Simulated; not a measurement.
## Point defect: B interstitial in SiO2

All numbers below come from DFT PBE, scalar-relativistic, plane waves, PAW. (420 eV cutoff, 2×2×2 k-mesh, Gaussian smearing of 0.01 eV, collinear spin in charge 0, +2 alone)

Host crystal, relaxed:

```
Si O
1.0
    -2.51315    2.51315    3.68587
     2.51315   -2.51315    3.68587
     2.51315    2.51315   -3.68587
Si O
2 4
Cartesian
  0.0000 0.0000 0.0000
  0.0000 2.5131 1.8429
  0.4648 1.2566 0.9215
  1.2566 2.9780 2.7644
  -1.2566 2.0483 2.7644
  -0.4648 3.7697 0.9215
```

Supercell of 48 atoms, rows in host cell vectors: 0 -2 -2; -2 0 -2; 2 2 2. Atoms relax at the host's cell, keeping the symmetry that the supercell leaves at the site. The cell is small, so energies carry finite-size errors of tenths of an eV. The host's Kohn–Sham gap is 5.74 eV.

Defect: B interstitial at (0.333, 0.125, 0.708) of the host cell, charge +1.

Problem. Give the relaxed supercell.

Solution.
```
CELL_PARAMETERS angstrom
-10.05259 0.00000 0.00000
0.00000 -10.05259 0.00000
5.02630 5.02630 7.37174
ATOMIC_POSITIONS crystal
Si 0.98999 0.49596 0.49512
Si 0.48394 0.49977 0.48193
Si 0.00870 0.00073 0.50814
Si 0.02073 0.51191 0.01757
Si 0.51548 0.00536 0.50898
Si 0.49840 0.50187 0.00066
Si 0.00168 0.99966 0.00145
Si 0.50030 0.99387 0.99851
Si 0.61630 0.36760 0.24186
Si 0.10952 0.37138 0.24102
Si 0.63501 0.87584 0.25488
Si 0.60427 0.36935 0.73243
Si 0.14106 0.89285 0.26807
Si 0.12660 0.37622 0.74934
Si 0.62332 0.87320 0.74855
Si 0.12470 0.87036 0.75149
O 0.50963 0.42821 0.11338
O 0.00291 0.44382 0.12169
O 0.52272 0.93547 0.12890
O 0.51208 0.44448 0.61985
O 0.03912 0.96542 0.15431
O 0.01090 0.43125 0.62021
O 0.52963 0.95719 0.64298
O 0.01817 0.93597 0.62865
O 0.54308 0.38280 0.35822
O 0.04440 0.38367 0.36146
O 0.58060 0.89721 0.38854
O 0.56114 0.39469 0.87146
O 0.08192 0.89958 0.39178
O 0.06386 0.39823 0.87854
O 0.55880 0.88270 0.86944
O 0.06620 0.88826 0.88056
O 0.80248 0.48232 0.37682
O 0.29560 0.48256 0.36627
O 0.82252 0.98050 0.37318
O 0.81250 0.50563 0.87500
O 0.32940 0.99129 0.38373
O 0.31250 0.48931 0.87500
O 0.81250 0.97224 0.87500
O 0.31250 0.97592 0.87500
O 0.60683 0.18232 0.12135
O 0.09537 0.18921 0.10702
O 0.61410 0.68604 0.12979
O 0.62209 0.19713 0.62831
O 0.11292 0.69963 0.13015
O 0.11537 0.18984 0.63662
O 0.58588 0.68611 0.59569
O 0.10228 0.68157 0.62110
B 0.81250 0.64183 0.87500
```
Around the defect: 1 O at 1.37 Å, 2 O at 2.65 Å, 2 Si at 2.66 Å, 2 O at 2.90 Å. The run ended with a moment of 0.00 μB (no spin polarisation).

Wall-clock times, where recorded: PBE single point (48 atoms), 12 s; PBE relaxation (4 runs, 49 atoms), 3.5 to 16 min each. They ran on 4 threads of Arm Neoverse V1. Launch command of the longest: `dft run input.yaml --threads 4 --pin off --max-ram 10240MiB --backend cpu --events-out ev --progress --plain --runs-dir out`. The times give a sense of scale, and aren't a controlled comparison. The machines were shared with other jobs. The program was a development build.
